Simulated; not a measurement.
A sound run on DyZn (Pm-3m), no spin polarisation (DFT, LDA, PAW with the program's default frozen-core files, scalar-relativistic):

```yaml
crystal:
  lattice:
    - [0.0, 3.54500656, 3.54500656]
    - [3.54500656, 0.0, 0.0]
    - [0.0, 3.54500656, -3.54500656]
  atoms:
    - { symbol: Dy, position: [0.0, 0.0, 0.0] }
    - { symbol: Dy, position: [0.5, 0.0, 0.5] }
    - { symbol: Zn, position: [0.5, 0.5, 0.0] }
    - { symbol: Zn, position: [0.0, 0.5, 0.5] }
kpoints:
  mp_grid: { grid: [6, 9, 6] }
scf:
  occupations: { method: fermi_dirac, width: 0.05 }
hamiltonian:
  xc: lda
  pseudopotentials: { kind: paw }
output:
  forces: true
  stress: true
  eigenvalues: true
```

It converged in 16 iterations. The run has no spin polarisation. Pressure -4.23 GPa.

The input is then changed, output keys apart:

```diff
+  n_extra_bands: 16
+  hubbard: { sites: [{ species: Dy, l: f, u_eff: 1.0 }], double_counting: fll }
```

Q: What happens?

A: Self-consistency was reached. Free energy -27265.7053 eV against -27268.1259 eV (not comparable, since the functional, the files or the filling changed), cell moment 0.00 μB, pressure -4.17 GPa.
```
Dy: projections on atomic orbitals take those of the free atom [Kr 4d10] 4f10 5s2 5p6 5d0 6s2, of charge +0.00 (hamiltonian.pseudopotentials.projection_atoms); the dataset's partial waves leave at most 3.1e-4 of an orbital's norm unspanned inside its sphere
Zn: projections on atomic orbitals take those of the free atom [Ar] 3d10 4s2, of charge +0.00 (hamiltonian.pseudopotentials.projection_atoms); the dataset's partial waves leave at most 6.8e-7 of an orbital's norm unspanned inside its sphere
scf.n_extra_bands = 16 over 32 filled bands (N_el = 64.0): the run solves 48 bands
Engine: dft
Pseudopotentials: kind: paw
Pseudopotential: Dy, paw, valence charge 20, recommended cutoff 420 eV (normal), Dy.paw
Pseudopotential: Zn, paw, valence charge 12, recommended cutoff 420 eV (normal), Zn.paw
Functional definition: SPW92
  exchange = slater_x
  correlation = pw_c
Crystal: 4 atoms, lattice volume = 89.101 Å³
Basis set: ecut = 420 eV, 1767 PW (Γ)
Bands: 48, of which v1, the nominal top of the filled ones, is band 32 counted from 1 (31 counted from 0)
Symmetry: 32 space group operations
Space group: Pm-3m (ITA 221), of the structure as read, at distance tolerance 4.5e-5 Å
[...]
  atom   2  Dy     0.00000000     0.00000000     0.00000000
  atom   3  Zn     0.00000000    -0.00000000    -0.00000000
  atom   4  Zn     0.00000000     0.00000000    -0.00000000
  max |Σ_I F_I| component: 7.72e-30 eV/Å
--- Stress (GPa, compression-positive) ---
       -4.312849      -0.000000      -0.000000
       -0.000000      -4.105162      -0.000000
       -0.000000       0.000000      -4.105162
  P = ⅓ Tr σ = -4.1744 GPa (-41.744 kbar)
--- Band table (eV; the first three rows and the last of 50) ---
  k-point 0: bands = ["-32.9510", "-32.9052", "-9.4566", "-9.4566", "-9.0552", "-9.0552", "-9.0552", "-8.9669", "4.6960", "4.7048", "4.7056", "4.7670", "4.8191", "4.8191", "4.8551", "4.9057", "4.9057", "4.9062", "5.0404", "8.0040", "11.2275", "11.3331", "11.4714", "11.4714", "11.5391", "11.5391", "11.5392", "11.6712", "11.6712", "11.6866", "11.8869", "11.8869", "11.8870", "11.9967", "12.5945", "12 …
  k-point 1: bands = ["-32.9479", "-32.9083", "-9.4365", "-9.4307", "-9.0896", "-9.0832", "-9.0495", "-8.9730", "4.7158", "4.7171", "4.7288", "4.7733", "4.8251", "4.8340", "4.8951", "4.9001", "4.9090", "5.0185", "5.0896", "7.9707", "11.1942", "11.2375", "11.3312", "11.4818", "11.5214", "11.5296", "11.5374", "11.5503", "11.6807", "11.6958", "11.8795", "11.8863", "11.8932", "11.9881", "12.0431", "12 …
  k-point 2: bands = ["-32.9395", "-32.9166", "-9.3769", "-9.3593", "-9.1775", "-9.1588", "-9.0338", "-8.9896", "4.7456", "4.7617", "4.7835", "4.7916", "4.8413", "4.8667", "4.8682", "4.8846", "4.9115", "4.9584", "5.7440", "7.5752", "10.8525", "11.2642", "11.3207", "11.4614", "11.5026", "11.5313", "11.5583", "11.5824", "11.6610", "11.7616", "11.8467", "11.8759", "11.9110", "11.9655", "11.9889", "12 …
  k-point 49: bands = ["-32.9059", "-32.9059", "-9.4592", "-9.4592", "-9.4438", "-9.4438", "-8.9683", "-8.9683", "4.7002", "4.7002", "4.7693", "4.7693", "4.8215", "4.8215", "4.8220", "4.8220", "5.0349", "5.0349", "8.0037", "8.0037", "11.2298", "11.2298", "11.4364", "11.4364", "11.4783", "11.4783", "11.5999", "11.5999", "11.6762", "11.6762", "11.6852", "11.6852", "11.9947", "11.9947", "12.2265", "1 …
Occupation matrices written to <dir>
```

Of two timed runs behind this (inputs of 4 atoms), the shorter took 6.4 s of wall time and the longer 12 s, on 2 threads of Arm Neoverse V2. Launch command: `dft run input.yaml --threads 2 --pin off --max-ram 6144MiB --backend cpu --events-out ev --progress --plain --runs-dir out`. The hosts were shared, and the program was a development build.
